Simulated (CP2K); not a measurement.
# HfTe2 (P-3m1) in CP2K: settings compared, part 2 of 3

CP2K 2026.2. Earlier steps stand in the parts before.

## Step 4: Band structure, LDA

File hfte2_bands.inp:

```
&GLOBAL
  PROJECT hfte2_bands
  RUN_TYPE ENERGY_FORCE
  PRINT_LEVEL LOW
&END GLOBAL
&FORCE_EVAL
  METHOD QS
  STRESS_TENSOR ANALYTICAL
  &DFT
    BASIS_SET_FILE_NAME BASIS_MOLOPT_UZH
    POTENTIAL_FILE_NAME GTH_POTENTIALS
    &MGRID
      CUTOFF 450
      REL_CUTOFF 60
      NGRIDS 5
    &END MGRID
    &QS
      METHOD GPW
      EPS_DEFAULT 1.0E-10
    &END QS
    &KPOINTS
      SCHEME MONKHORST-PACK 8 8 4
      GAMMA_CENTERED T
      SYMMETRY T
      SYMMETRY_BACKEND SPGLIB
    &END KPOINTS
    &SCF
      SCF_GUESS ATOMIC
      EPS_SCF 1.0E-6
      MAX_SCF 100
      ADDED_MOS 15
      CHOLESKY OFF
      EPS_EIGVAL 1.0E-7
      &DIAGONALIZATION ON
        ALGORITHM STANDARD
      &END DIAGONALIZATION
      &MIXING ON
        METHOD BROYDEN_MIXING
        ALPHA 0.4
        BETA 1.5
        NBUFFER 8
      &END MIXING
      &SMEAR ON
        METHOD FERMI_DIRAC
        ELECTRONIC_TEMPERATURE 300.56
      &END SMEAR
    &END SCF
    &XC
      &XC_FUNCTIONAL
        &LDA_X
        &END LDA_X
        &LDA_C_PW
        &END LDA_C_PW
      &END XC_FUNCTIONAL
    &END XC
    &PRINT
      &KPOINTS ON
      &END KPOINTS
      &MULLIKEN ON
      &END MULLIKEN
      &MO ON
        ENERGIES T
        OCCUPATION_NUMBERS T
        &EACH
          QS_SCF 0
        &END EACH
        ADD_LAST NUMERIC
      &END MO
      &BAND_STRUCTURE
        FILE_NAME bands.bs
        ADDED_MOS 4
        &KPOINT_SET
          UNITS B_VECTOR
          NPOINTS 8
          SPECIAL_POINT GAMMA 0.00000000 0.00000000 0.00000000
          SPECIAL_POINT M 0.50000000 0.00000000 0.00000000
          SPECIAL_POINT K 0.33333333 0.33333333 0.00000000
          SPECIAL_POINT GAMMA 0.00000000 0.00000000 0.00000000
          SPECIAL_POINT A 0.00000000 0.00000000 0.50000000
          SPECIAL_POINT L 0.50000000 0.00000000 0.50000000
          SPECIAL_POINT H 0.33333333 0.33333333 0.50000000
          SPECIAL_POINT A 0.00000000 0.00000000 0.50000000
        &END KPOINT_SET
        &KPOINT_SET
          UNITS B_VECTOR
          NPOINTS 8
          SPECIAL_POINT L 0.50000000 0.00000000 0.50000000
          SPECIAL_POINT M 0.50000000 0.00000000 0.00000000
        &END KPOINT_SET
        &KPOINT_SET
          UNITS B_VECTOR
          NPOINTS 8
          SPECIAL_POINT K 0.33333333 0.33333333 0.00000000
          SPECIAL_POINT H 0.33333333 0.33333333 0.50000000
        &END KPOINT_SET
      &END BAND_STRUCTURE
    &END PRINT
  &END DFT
  &SUBSYS
    &CELL
      ABC 3.9924001523 3.9924001524 7.0323627100
      ALPHA_BETA_GAMMA 90.0000000000 90.0000000000 120.0000000004
      PERIODIC XYZ
    &END CELL
    &COORD
      Hf  0.0000000000 0.0000000000 0.0000000000
      Te  1.9962000763 1.1525066512 5.2932548408
      Te  -0.0000000002 2.3050133028 1.7391078692
    &END COORD
    &KIND Hf
      BASIS_SET TZVP-MOLOPT-PBE-GTH-q12
      POTENTIAL GTH-PADE-q12
    &END KIND
    &KIND Te
      BASIS_SET TZVP-MOLOPT-PBE-GTH-q6
      POTENTIAL GTH-PADE-q6
    &END KIND
    &PRINT
      &ATOMIC_COORDINATES ON
      &END ATOMIC_COORDINATES
      &CELL ON
      &END CELL
    &END PRINT
  &END SUBSYS
  &PRINT
    &FORCES ON
    &END FORCES
    &STRESS_TENSOR ON
    &END STRESS_TENSOR
  &END PRINT
&END FORCE_EVAL
```

Potentials or basis: GTH_POTENTIALS Hf GTH-PADE-q12, Te GTH-PADE-q6; TZVP-MOLOPT-PBE-GTH basis.

Started as:

```bash
$ OMP_NUM_THREADS=2 cp2k.psmp -i hfte2_bands.inp -o hfte2_bands.out
```

The run converged. Its results:

| Item | Value |
| --- | --- |
| Free energy | -1803.4133 eV |
| Pressure | -6.5 GPa |
| Largest force | 0.140 eV/Å |
| Band gap on the k mesh | none (metal or under the smearing width) |
| Mulliken charges | Hf -2.12; Te +1.06 e |

Forces on the atoms (eV/Å):
```
Hf   0.000  0.000  0.000
Te   0.000  0.000 -0.140
Te   0.000  0.000  0.140
```

Stress tensor (GPa, compression positive):
```
-8.59  0.00  0.00
 0.00 -8.59  0.00
 0.00  0.00 -2.28
```

Levels at the corners of the path, in eV from the Fermi level:
```tsv
point	band 10	band 11	band 12	band 13	band 14	band 15
Γ	-0.38	0.14	0.14	0.87	0.87	0.90
M	-2.44	-2.43	-1.39	0.08	1.93	2.31
K	-2.48	-2.48	-2.40	1.35	2.40	2.40
Γ	-0.38	0.14	0.14	0.87	0.87	0.90
A	-2.32	0.01	0.01	0.88	0.88	1.33
L	-2.54	-1.43	-1.16	-0.09	1.92	2.24
H	-2.84	-2.14	-2.14	1.45	1.86	1.86
A	-2.32	0.01	0.01	0.88	0.88	1.33
L	-2.54	-1.43	-1.16	-0.09	1.92	2.24
M	-2.44	-2.43	-1.39	0.08	1.93	2.31
K	-2.48	-2.48	-2.40	1.35	2.40	2.40
H	-2.84	-2.14	-2.14	1.45	1.86	1.86
```

Caveat: Mulliken charges move with the basis; spin-orbit coupling is left out, which moves the levels of the heavy elements; the basis of atomic orbitals isn't converged, which shifts pressures, moduli and gaps.

## Step 5: Band structure, PBEsol

Edit hfte2_bands.inp of step 4 so:

```diff
@@ -10,3 +10,3 @@
     BASIS_SET_FILE_NAME BASIS_MOLOPT_UZH
-    POTENTIAL_FILE_NAME GTH_POTENTIALS
+    POTENTIAL_FILE_NAME POTENTIAL_UZH
     &MGRID
@@ -49,6 +49,6 @@
       &XC_FUNCTIONAL
-        &LDA_X
-        &END LDA_X
-        &LDA_C_PW
-        &END LDA_C_PW
+        &GGA_X_PBE_SOL
+        &END GGA_X_PBE_SOL
+        &GGA_C_PBE_SOL
+        &END GGA_C_PBE_SOL
       &END XC_FUNCTIONAL
@@ -111,3 +111,3 @@
       BASIS_SET TZVP-MOLOPT-PBE-GTH-q12
-      POTENTIAL GTH-PADE-q12
+      POTENTIAL GTH-PBE-q12
     &END KIND
@@ -115,3 +115,3 @@
       BASIS_SET TZVP-MOLOPT-PBE-GTH-q6
-      POTENTIAL GTH-PADE-q6
+      POTENTIAL GTH-PBE-q6
     &END KIND
```

Potentials or basis: POTENTIAL_UZH Hf GTH-PBE-q12, Te GTH-PBE-q6; TZVP-MOLOPT-PBE-GTH basis.

Started as:

```bash
$ OMP_NUM_THREADS=2 cp2k.psmp -i hfte2_bands.inp -o hfte2_bands.out
```

hfte2_bands.out:

```text

 CP2K| version string:                                       CP2K version 2026.2
 CP2K| Input file name                                           hfte2_bands.inp

 GLOBAL| Force Environment number                                              1
 GLOBAL| Basis set file name                                    BASIS_MOLOPT_UZH
 GLOBAL| Potential file name                                       POTENTIAL_UZH
 GLOBAL| MM Potential file name                                     MM_POTENTIAL
 GLOBAL| Coordinate file name                                      __STD_INPUT__
 GLOBAL| Method name                                                        CP2K
 GLOBAL| Project name                                                hfte2_bands
 GLOBAL| Run type                                                   ENERGY_FORCE
 GLOBAL| FFT library                                                       FFTW3
[... 5 lines left out ...]
 GLOBAL| Global print level                                                  LOW
 GLOBAL| Total number of message passing processes                             1
 GLOBAL| Number of threads for this process                                    2
 GLOBAL| CPU model name                                                  UNKNOWN

 CELL| Volume [angstrom^3]:                                            97.073351
 CELL| Vector a [angstrom]:       3.992     0.000     0.000   |a| =     3.992400
 CELL| Vector b [angstrom]:      -1.996     3.458     0.000   |b| =     3.992400
 CELL| Vector c [angstrom]:       0.000     0.000     7.032   |c| =     7.032363
 CELL| Angle (b,c), alpha [degree]:                                    90.000000
 CELL| Angle (a,c), beta  [degree]:                                    90.000000
 CELL| Angle (a,b), gamma [degree]:                                   120.000000
 CELL| Numerically orthorhombic:                                              NO
 CELL| Periodicity                                                           XYZ

 CELL_REF| Volume [angstrom^3]:                                        97.073351
 CELL_REF| Vector a [angstrom     3.992     0.000     0.000   |a| =     3.992400
 CELL_REF| Vector b [angstrom    -1.996     3.458     0.000   |b| =     3.992400
 CELL_REF| Vector c [angstrom     0.000     0.000     7.032   |c| =     7.032363
 CELL_REF| Angle (b,c), alpha [degree]:                                90.000000
 CELL_REF| Angle (a,c), beta  [degree]:                                90.000000
 CELL_REF| Angle (a,b), gamma [degree]:                               120.000000
 CELL_REF| Numerically orthorhombic:                                          NO
 CELL_REF| Periodicity                                                       XYZ
[... 10 lines left out ...]

  Total number of            - Atomic kinds:                                   2
                             - Atoms:                                          3
                             - Shell sets:                                     3
                             - Shells:                                        25
                             - Primitive Cartesian functions:                 13
                             - Cartesian basis functions:                     77
                             - Spherical basis functions:                     69

  Maximum angular momentum of- Orbital basis functions:                        3
                             - Local part of the GTH pseudopotential:          2
                             - Non-local part of the GTH pseudopotential:      4

 MODULE QUICKSTEP: ATOMIC COORDINATES IN ANGSTROM

   Atom Kind Element         X             Y             Z       Z(eff)     Mass
      1    1 Hf   72      0.000000      0.000000      0.000000  12.0000 178.4900
      2    2 Te   52      1.996200      1.152507      5.293255   6.0000 127.6000
      3    2 Te   52     -0.000000      2.305013      1.739108   6.0000 127.6000

 SCF PARAMETERS         Density guess:                                    ATOMIC
                        --------------------------------------------------------
                        max_scf:                                             100
                        max_scf_history:                                       0
[... 92 lines left out ...]
    10 Broy./Diag. 0.40E+00     0.00020490       -65.5970848128 -2.40E-03
    11 Broy./Diag. 0.40E+00     0.00002683       -65.5976425705 -5.58E-04
    12 Broy./Diag. 0.40E+00     0.00004446       -65.5975044094  1.38E-04
    13 Broy./Diag. 0.40E+00     0.00001232       -65.5974718211  3.26E-05
    14 Broy./Diag. 0.40E+00     0.00000747       -65.5974222073  4.96E-05
    15 Broy./Diag. 0.40E+00     0.00000315       -65.5974048481  1.74E-05
    16 Broy./Diag. 0.40E+00     0.00000174       -65.5974012010  3.65E-06
    17 Broy./Diag. 0.40E+00     0.00000033       -65.5973988447  2.36E-06

  *** SCF run converged in    17 steps ***

  Electronic density on regular grids:        -24.0000000007       -0.0000000007
  Core density on regular grids:               23.9999999952       -0.0000000048
  Total charge density on r-space grids:       -0.0000000056
  Total charge density g-space grids:          -0.0000000056

  Overlap energy of the core charge distribution:               0.00000000087481
  Self energy of the core charge distribution:               -107.72663885403172
  Core Hamiltonian energy:                                     22.26233770230546
  Hartree energy:                                              29.42074949154839
  Exchange-correlation energy:                                 -9.55376298018297
  Electronic entropic energy:                                  -0.00008420517143
  Fermi energy:                                                 0.18640164647938

  Total energy:                                               -65.59739884465381
  Total energy (extrapolated to T->0):                        -65.59735674206809

 MO| EIGENVALUES AND OCCUPATION NUMBERS FOR K POINT 1
 MO|
 MO|  Index      Eigenvalue [a.u.]        Eigenvalue [eV]             Occupation
 MO|      1              -2.090206             -56.877402               2.000000
 MO|      2              -0.971045             -26.423471               2.000000
 MO|      3              -0.970398             -26.405862               2.000000
 MO|      4              -0.968680             -26.359132               2.000000
 MO|      5              -0.200458              -5.454734               2.000000
 MO|      6              -0.197887              -5.384785               2.000000
[... 461 lines left out ...]
 MO|     26               0.645075              17.553387               0.000000
 MO|     27               0.690236              18.782279               0.000000
 MO| Sum:                                                              24.000000
 MO| E(Fermi):            0.186402 a.u.          5.072247 eV
 MO| Band gap:            0.064531 a.u.          1.755973 eV

 [... the levels of further k-points ...]

 !-----------------------------------------------------------------------------!
                     Mulliken Population Analysis

 #  Atom  Element  Kind  Atomic population                           Net charge
       1     Hf       1         12.045532                             -0.045532
       2     Te       2          5.977236                              0.022764
       3     Te       2          5.977232                              0.022768
 # Total charge                             24.000000                  0.000000

 !-----------------------------------------------------------------------------!

 KPOINTS| Band Structure Calculation
 KPOINTS| Number of k-point sets                                               3
 KPOINTS| Number of added MOs/bands                                            4
 KPOINTS| Number of k-points in set    1                                      57
 KPOINTS| In units of b-vector [2pi/Bohr]
 KPOINTS| Special point     1       GAMMA     0.000000     0.000000     0.000000
 KPOINTS| Special point     2           M     0.500000     0.000000     0.000000
 KPOINTS| Special point     3           K     0.333333     0.333333     0.000000
 KPOINTS| Special point     4       GAMMA     0.000000     0.000000     0.000000
 KPOINTS| Special point     5           A     0.000000     0.000000     0.500000
 KPOINTS| Special point     6           L     0.500000     0.000000     0.500000
 KPOINTS| Special point     7           H     0.333333     0.333333     0.500000
 KPOINTS| Special point     8           A     0.000000     0.000000     0.500000
 KPOINTS| Number of k-points in set    2                                       9
 KPOINTS| In units of b-vector [2pi/Bohr]
 KPOINTS| Special point     1           L     0.500000     0.000000     0.500000
 KPOINTS| Special point     2           M     0.500000     0.000000     0.000000
 KPOINTS| Number of k-points in set    3                                       9
 KPOINTS| In units of b-vector [2pi/Bohr]
 KPOINTS| Special point     1           K     0.333333     0.333333     0.000000
 KPOINTS| Special point     2           H     0.333333     0.333333     0.500000

 ENERGY| Total FORCE_EVAL ( QS ) energy [hartree]            -65.597400867404190

 FORCES| Atomic forces [hartree/bohr]
 FORCES|   Atom     x               y               z               |f|
 FORCES|      1 -1.39132147E-09 -7.81273807E-09 -3.01842508E-08   3.12099928E-08
 FORCES|      2  1.04256067E-10  1.41551999E-09 -3.51823188E-03   3.51823188E-03
 FORCES|      3  1.28600016E-09  6.39291923E-09  3.51826169E-03   3.51826169E-03
 FORCES| Sum    -1.06524231E-12 -4.29884872E-12 -3.71856588E-10
 FORCES| Total atomic force                                       3.71882961E-10

 STRESS| Analytical stress tensor [bar]
 STRESS|                        x                   y                   z
 STRESS|      x       -1.45071508783E+04   6.49091305552E-02   2.45184677603E-03
 STRESS|      y        6.49091305552E-02  -1.45070278355E+04   4.77049281050E-02
 STRESS|      z        2.45184677603E-03   4.77049281050E-02  -4.96946038897E+02
 STRESS| 1/3 Trace                                            -9.83704158424E+03
 STRESS| Determinant                                          -1.04585097424E+11

 STRESS| Eigenvectors and eigenvalues of the analytical stress tensor [bar]
 STRESS|                        1                   2                   3
 STRESS| Eigenvalues  -1.45071787889E+04  -1.45069999251E+04  -4.96946038734E+02
 STRESS|      x           0.918670873296      0.395023830367      0.000000175020
 STRESS|      y          -0.395023830365      0.918670873290      0.000003405044
 STRESS|      z           0.000001184287     -0.000003197252      0.999999999994
```

Hardware: 2 threads of Arm Neoverse V1, shared host.

What came out:

- Free energy: -1784.9961 eV
- Pressure: -1.0 GPa
- Largest force: 0.181 eV/Å
- Band gap on the k mesh: none (metal or under the smearing width)
- Mulliken charges: Hf -0.05; Te +0.02 e

Forces in eV/Å, atoms in the order of the input:
```
Hf   0.000  0.000  0.000
Te   0.000  0.000 -0.181
Te   0.000  0.000  0.181
```

Stress tensor (GPa, compression positive):
```
-1.45  0.00  0.00
 0.00 -1.45  0.00
 0.00  0.00 -0.05
```

Levels at the corners of the path, in eV from the Fermi level:
```tsv
point	band 9	band 10	band 11	band 12	band 13	band 14	band 15	band 16
Γ	-2.20	-0.23	0.30	0.30	0.87	0.89	0.89	3.96
M	-2.64	-2.37	-2.21	-1.29	0.09	2.39	2.39	3.43
K	-3.67	-2.37	-2.37	-2.32	1.41	2.36	2.36	3.51
Γ	-2.20	-0.23	0.30	0.30	0.87	0.89	0.89	3.96
A	-2.17	-2.17	0.17	0.17	0.87	0.87	1.34	4.39
L	-2.59	-2.34	-1.35	-1.06	-0.11	2.39	2.41	3.70
H	-3.85	-2.77	-2.01	-2.01	1.51	1.85	1.85	4.27
A	-2.17	-2.17	0.17	0.17	0.87	0.87	1.34	4.39
L	-2.59	-2.34	-1.35	-1.06	-0.11	2.39	2.41	3.70
M	-2.64	-2.37	-2.21	-1.29	0.09	2.39	2.39	3.43
K	-3.67	-2.37	-2.37	-2.32	1.41	2.36	2.36	3.51
H	-3.85	-2.77	-2.01	-2.01	1.51	1.85	1.85	4.27
```

Caveat: Mulliken charges move with the basis; the potentials were made for another functional, which shifts forces and pressure; spin-orbit coupling is left out, which moves the levels of the heavy elements; this functional lacks dispersion, which binds the layers, so the pressure and a relaxed spacing across them are unreliable; the basis of atomic orbitals isn't converged, which shifts pressures, moduli and gaps.

[end of part 2 of 3]
